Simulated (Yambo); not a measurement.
# AlP (F-43m) in Yambo: notebook, part 2 of 2

Yambo 5.3.0. Earlier steps stand in the parts before.

## (4) Optical spectrum by the Bethe-Salpeter equation, PBEsol

bse5.in reads:

```
optics
bse
bss
rim_cut
em1s
RandQpts= 1000000
RandGvec= 50 RL
Chimod= "HARTREE"
% BndsRnXs
 1 | 29 |
%
NGsBlkXs= 3 Ry
% LongDrXs
 1 | 0 | 0 |
%
BSKmod= "SEX"
BSEmod= "retarded"
BSSmod= "h"
% BSEQptR
 1 | 1 |
%
% BSEBands
 2 | 7 |
%
BSENGexx= 20 Ry
BSENGBlk= 3 Ry
% BEnRange
 0 | 20 | eV
%
% BDmRange
 0.1 | 0.1 | eV
%
BEnSteps= 200
% BLongDir
 1 | 0 | 0 |
%
BSEprop= "abs"
BSHayTrs= -0.02
```

scf.in reads:

```
&CONTROL
  calculation = 'scf'
  prefix = 'pwscf'
  outdir = './tmp'
  pseudo_dir = './pseudo'
/
&SYSTEM
  ibrav = 0
  nat = 2
  ntyp = 2
  ecutwfc = 44
  nbnd = 9
  occupations = 'smearing'
  smearing = 'fd'
  degauss = 0.00367493
  force_symmorphic = .true.
/
&ELECTRONS
  conv_thr = 4d-10
  electron_maxstep = 120
  mixing_beta = 0.5
/
ATOMIC_SPECIES
P     30.9738 P.upf
Al    26.9815 Al.upf
CELL_PARAMETERS angstrom
   0.0000000000    2.7255000000    2.7255000000
   2.7255000000    0.0000000000    2.7255000000
   2.7255000000    2.7255000000    0.0000000000
ATOMIC_POSITIONS crystal
P      0.7500000000    0.7500000000    0.7500000000
Al     0.0000000000    0.0000000000    0.0000000000
K_POINTS automatic
12 12 12 0 0 0
```

nscf.in reads:

```
&CONTROL
  calculation = 'nscf'
  prefix = 'pwscf'
  outdir = './tmp'
  pseudo_dir = './pseudo'
/
&SYSTEM
  ibrav = 0
  nat = 2
  ntyp = 2
  ecutwfc = 44
  nbnd = 34
  occupations = 'fixed'
  force_symmorphic = .true.
/
&ELECTRONS
  conv_thr = 1d-08
  diago_full_acc = .true.
  diago_thr_init = 1d-06
/
ATOMIC_SPECIES
P     30.9738 P.upf
Al    26.9815 Al.upf
CELL_PARAMETERS angstrom
   0.0000000000    2.7255000000    2.7255000000
   2.7255000000    0.0000000000    2.7255000000
   2.7255000000    2.7255000000    0.0000000000
ATOMIC_POSITIONS crystal
P      0.7500000000    0.7500000000    0.7500000000
Al     0.0000000000    0.0000000000    0.0000000000
K_POINTS automatic
12 12 12 0 0 0
```

Potentials or basis: PseudoDojo 0.4.1 SR PBEsol standard.

Command:

```console
$ OMP_NUM_THREADS=1 pw.x -in scf.in > scf.out
$ OMP_NUM_THREADS=1 pw.x -in nscf.in > nscf.out
$ cd tmp/pwscf.save; p2y; mv SAVE ../..; cd ../..
$ OMP_NUM_THREADS=1 yambo
$ mkdir -p bse5; ln -s $PWD/bse4/ndb.RIM bse5/
$ OMP_NUM_THREADS=1 yambo -F bse5.in -J bse5 -C bse5_out
```

Yambo's report:

```text
[... sections 02.01 to 02.04 as in the set-up run ...]

  [02.05] Energies & Occupations
  ==============================

  [X] === General ===
  [X] Electronic Temperature                        :  0.000000  0.000000 [eV K]
  [X] Bosonic    Temperature                        :  0.000000  0.000000 [eV K]
  [X] Finite Temperature mode                       : no
  [X] El. density                                   :  0.19757E+24 [cm-3]
  [X] Fermi Level                                   :  5.023906 [eV]

  [X] === Gaps and Widths ===
  [X] Conduction Band Min                           :  1.426263 [eV]
  [X] Valence Band Max                              :  0.000000 [eV]
  [X] Filled Bands                                  :   4
  [X] Empty Bands                                   :    5   34
  [X] Direct Gap                                    :  3.214909 [eV]
  [X] Direct Gap localized at k                     :  1
  [X] Indirect Gap                                  :  1.426263 [eV]
  [X] Indirect Gap between kpts                     :    1   43
  [X] Last valence band width                       :  2.882370 [eV]
  [X] 1st conduction band width                     :  2.867994 [eV]

 [03] Transferred momenta grid and indexing
 ==========================================

 [BZ sampling] Q-grid is User defined and/or read from the database
[... 297 lines left out ...]
     RL vectors                                       :  1893 [WF]
     Coulomb cutoff potential                         : none
     Parallel CPUs
     Parallel Roles
     Fragmentation                                    : no
     BS kernel          wavefunctions                 : Perdew, Burke & Ernzerhof SOL(X)+Perdew, Burke & Ernzerhof SOL(C)
     Static diel. fun.  energies                      : Perdew, Burke & Ernzerhof SOL(X)+Perdew, Burke & Ernzerhof SOL(C)
     wavefunctions                                    : Perdew, Burke & Ernzerhof SOL(X)+Perdew, Burke & Ernzerhof SOL(C)
     [K] Identifier                                   :   3574
     [K] Dimension                                    :  15552
     [K] Bands                                        :   2   7
     [K] Exchange                                     : yes [res]
     [K] Correlation                                  : yes [res]
     [K] Kernel`s coupling                            : no
     [K] Exchange                                     : no [cpl]
     [K] Correlation                                  : no [cpl]
     [K] W interaction is bare                        : no
     [K] ALDA kernel in R-space                       : no
     [K] RL vectors                                   :   459 [exchange]
     [K] RL vectors                                   :   51 [correlation]
     [K] E/h energy range                             : -1.000000 -1.000000 [eV]
     [K] Coupling range                               :  100.0000  100.0000 [o/o]
     [W] Interaction is diagonal                      : no
     [W] Matrix size                                  :   51
     [W] Bands                                        :   1  29
     [W] e/h energy range                             : -1.000000 -1.000000 [eV]
     [W] Poles                                        :  100.0000 [o/o]
     [W] RL vectors in the sum                        :  1893
     [W] [r,Vnl] included                             : yes
     [W] Field direction                              :  0.100000E-4   0.00000      0.00000
     [W] Coulomb Cutoff                               : none
     [W] Hxc Kernel                                   : HARTREE
     [RIM] RL components                              :   51 [col]
     [RIM] Random points                              :  1000000 [col]
     [SOC] Perturbative SOC                           : no
     [K] Kernel long-range exchange                   : BAR

    [07.01.05.03] Wave-Function Phases
    ==================================

    [BSE] WF phases found       :  84.46663 [o/o]

   [07.01.06] BSE solver(s) @q1
   ============================

   [07.01.07] Haydock Solver in the optics basis @q1 using the hermitian scheme
   ============================================================================

   Accuracy (requested)      : -0.020000 [o/o]
   Accuracy (reached)        :  0.017305 [o/o]
   Iterations                :   98
```

Results:

```
Band gap on the k mesh, mean-field level : 1.43 eV, indirect (least direct gap 3.21 eV)
Absorption peak                          : 3.72 eV
```

Dielectric function (along the field direction of the input):
| energy (eV) | real part | imaginary part |
| --- | --- | --- |
| 0.30 | 9.80 | 0.03 |
| 0.80 | 10.12 | 0.10 |
| 1.31 | 10.81 | 0.19 |
| 1.81 | 12.08 | 0.34 |
| 2.31 | 14.50 | 0.69 |
| 2.81 | 20.18 | 2.00 |
| 3.32 | 36.83 | 25.32 |
| 3.82 | -5.29 | 33.86 |
| 4.32 | -9.28 | 16.26 |
| 4.82 | -6.11 | 8.80 |
| 5.33 | -6.79 | 11.10 |
| 5.83 | -4.43 | 4.94 |
| 6.33 | -4.04 | 4.13 |
| 6.83 | -3.41 | 4.02 |
| 7.34 | -3.16 | 2.85 |
| 7.84 | -3.23 | 1.83 |
| 8.34 | -2.40 | 1.38 |
| 8.84 | -2.76 | 1.16 |
| 9.35 | -1.92 | 0.93 |
| 9.85 | -1.62 | 0.58 |
| 10.35 | -1.40 | 0.42 |
| 10.85 | -1.07 | 0.29 |
| 11.36 | -0.89 | 0.16 |
| 11.86 | -0.68 | 0.15 |
| 12.36 | -0.50 | 0.08 |
| 12.86 | -0.32 | 0.04 |
| 13.37 | -0.22 | 0.03 |
| 13.87 | -0.10 | 0.02 |
| 14.37 | 0.00 | 0.02 |
| 14.87 | 0.08 | 0.02 |
| 15.38 | 0.15 | 0.01 |
| 15.88 | 0.21 | 0.01 |
| 16.38 | 0.27 | 0.01 |
| 16.88 | 0.32 | 0.01 |
| 17.39 | 0.36 | 0.01 |
| 17.89 | 0.40 | 0.01 |
| 18.39 | 0.44 | 0.01 |
| 18.89 | 0.47 | 0.01 |
| 19.40 | 0.50 | 0.01 |
| 20.00 | 0.53 | 0.01 |

Caveat: the transitions start from uncorrected Kohn-Sham levels, so peaks lie too low; exciton energies and binding change strongly with the k mesh and aren't converged on this one; the mesh is thin for optics, so peaks and dielectric constants aren't converged.

## (5) Comparison with measurements

Step 2. Measured gap of AlP: 2.505 eV (indirect; 4.2 K; a printed reference work, data compilation). This calculation gives 1.43 eV (-1.08 eV). The value is that of PBEsol on a finite k mesh, which can miss the band edges, without temperature or zero-point motion. Semilocal functionals fall short of measured gaps as a rule.

Step 3. Against the measured gap of AlP, 2.505 eV (indirect; 4.2 K; a printed reference work, data compilation), the calculated 1.43 eV is off by -1.08 eV. The value is that of PBEsol on a finite k mesh, which can miss the band edges, without temperature or zero-point motion. Semilocal functionals fall short of measured gaps as a rule.

Step 4. A measured gap of AlP is 2.505 eV (indirect; 4.2 K; a printed reference work, data compilation); the calculated 1.43 eV misses it by -1.08 eV. The value is that of PBEsol on a finite k mesh, which can miss the band edges, without temperature or zero-point motion. Semilocal functionals fall short of measured gaps as a rule.
